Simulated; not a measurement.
YbNi2:

```
Yb Ni
1.0
     0.00000    3.54950    3.54950
     3.54950    0.00000    3.54950
     3.54950    3.54950    0.00000
Yb Ni
2 4
Direct
  0.75000 0.75000 0.75000
  0.50000 0.50000 0.50000
  0.12500 0.62500 0.12500
  0.12500 0.12500 0.62500
  0.62500 0.12500 0.12500
  0.12500 0.12500 0.12500
```

| Item | Value |
| --- | --- |
| Program | unnamed code |
| Task | relaxation of cell and atoms |
| Functional | PBEsol |
| Potentials or basis | built-in PAW |
| Cutoff | 420 eV (not typed: the program's choice for these potentials) |
| k mesh | 7 × 7 × 7 |
| Occupations | fermi-dirac, width 0.05 eV |
| Spin | collinear spin, ferromagnetic start |
| Starting moments | [1.0, 1.0, 1.0, 1.0, 1.0, 1.0] μB |

At the start: volume 14.91 Å³/atom.

Problem. How do energy, volume and symmetry change on relaxing?

Solution. It ends after 4 steps and the volume is 14.30 Å³/atom (-4.1 %); space group Fd-3m (No. 227, to 0.05 Å); moment 0.00 μB per cell.

The path:
```
step  energy change (eV)  largest force (eV/Å)  volume (Å³)
   1              0.0000                0.0000        89.44
   2             -0.0565                0.0000        85.99
   3             -0.0567                0.0000        85.80
   4             -0.0557                0.0000        85.80
```

Final structure:
```yaml
crystal:
  lattice:
    - [0.00000, 3.50067, 3.50067]
    - [3.50067, 0.00000, 3.50067]
    - [3.50067, 3.50067, 0.00000]
  atoms:
    - { symbol: Yb, position: [0.75000, 0.75000, 0.75000] }
    - { symbol: Yb, position: [0.50000, 0.50000, 0.50000] }
    - { symbol: Ni, position: [0.12500, 0.62500, 0.12500] }
    - { symbol: Ni, position: [0.12500, 0.12500, 0.62500] }
    - { symbol: Ni, position: [0.62500, 0.12500, 0.12500] }
    - { symbol: Ni, position: [0.12500, 0.12500, 0.12500] }
```

Caveat: the plane-wave basis is chosen anew once the cell has moved, so the energies of steps on either side of that aren't comparable; without U or exact exchange the f levels are misplaced, which can close gaps and shift moments and volumes; the PAW data sets come from PBE, with cores solved anew for the run's functional, which leaves a small shift of forces and pressure; the starting moments weren't kept.

A run of the PBEsol cell relaxation behind this (6 atoms in its input) took 1.8 min on one thread of Intel Xeon at 2.3 GHz, with a peak memory of 0.61 GiB. The command was `dft run input.yaml --threads 1 --pin off --max-ram 3584MiB --backend cpu --events-out ev --progress --plain --runs-dir out`. The host was shared with other jobs. The program was a development build.
